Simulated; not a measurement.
# Calculated field gradients at the nuclei for Ca₂YNbO₆

The cell is a computed structure from the Materials Project (it need not be an observed phase), atoms as given.

```cif
data_Ca2YNbO6
_symmetry_space_group_name_H-M 'P2_1/c'
_symmetry_Int_Tables_number 14
_cell_length_a 5.6550
_cell_length_b 5.8702
_cell_length_c 9.8938
_cell_angle_alpha 90.000
_cell_angle_beta 124.463
_cell_angle_gamma 90.000
loop_
_atom_site_label
_atom_site_type_symbol
_atom_site_symmetry_multiplicity
_atom_site_Wyckoff_symbol
_atom_site_fract_x
_atom_site_fract_y
_atom_site_fract_z
Ca Ca 4 e 0.2652 0.9457 0.7507
Y Y 2 a 0.0000 0.5000 0.5000
Nb Nb 2 d 0.5000 0.5000 0.0000
O9 O 4 e 0.1513 0.5461 0.7658
O13 O 4 e 0.2695 0.1838 0.5593
O17 O 4 e 0.3858 0.7104 0.5629
```

One atom of each set is listed.

Computed with an electronic-structure code: DFT, r2SCAN, plane waves and PAW, scalar-relativistic, 500 eV cutoff, Γ-centred 5×4×3 k-points, Fermi–Dirac smearing 0.02 eV.

V_zz is the principal component of the electric field gradient with the largest magnitude, η = (V_xx − V_yy)/V_zz and C_Q = eQV_zz/h.

⁴³Ca: I = 7/2, Q = -40.80 mb; Nb-93: I = 9/2, Q = -320.0 mb; 17O: I = 5/2, Q = -25.58 mb. Nuclear quadrupole moments: year-2017 set (Pyykkö).

```csv
site,atoms,first shell,"V_xx, V_yy, V_zz (10²¹ V/m²)",η,C_Q (MHz)
Ca,4,8 O at 2.34–2.94 Å,"0.66, 1.98, -2.64",0.50,2.60
Y,2,6 O at 2.26–2.27 Å,"-1.14, -1.22, 2.36",0.03,–
Nb,2,6 O at 2.02–2.04 Å,"-0.11, -2.59, 2.70",0.92,-20.9
O9,4,"1 Nb at 2.04 Å, 1 Y at 2.27 Å, 2 Ca at 2.34–2.46 Å","0.072, 0.82, -0.89",0.84,0.553
O13,4,"1 Nb at 2.02 Å, 1 Y at 2.26 Å, 1 Ca at 2.36 Å; also 2 Ca at 2.69–2.94 Å","-0.21, -0.95, 1.16",0.64,-0.720
O17,4,"1 Nb at 2.04 Å, 1 Y at 2.27 Å, 1 Ca at 2.37 Å; also 2 Ca at 2.69–2.91 Å","0.36, 1.05, -1.41",0.49,0.871
```

At O13 V_zz stands upright on the plane through its three neighbours (within 10°).

Y has no stable isotope with a ground-state quadrupole moment in the table, so no C_Q is given.

At this cell the r2SCAN pressure is -6 GPa, so with r2SCAN the cell would shrink if it were relaxed. The entry's cell may itself be off. The largest force is 0.5 eV/Å, so the atoms aren't at the calculated equilibrium and relaxing them would move these values. Without spin–orbit coupling (the program notes it for Nb and Y) the gradients can shift by some per cent, and by up to a factor of two, as the program warns.

The run behind this (20 atoms in its input) took 81 s of wall time on one thread of Intel Xeon Platinum 8488C (Sapphire Rapids). The command was `dft run input.yaml --threads 1 --pin off --max-ram 2560MiB --backend cpu --events-out ev --progress --plain --runs-dir out`. The host was shared with other jobs. The program was a development build.
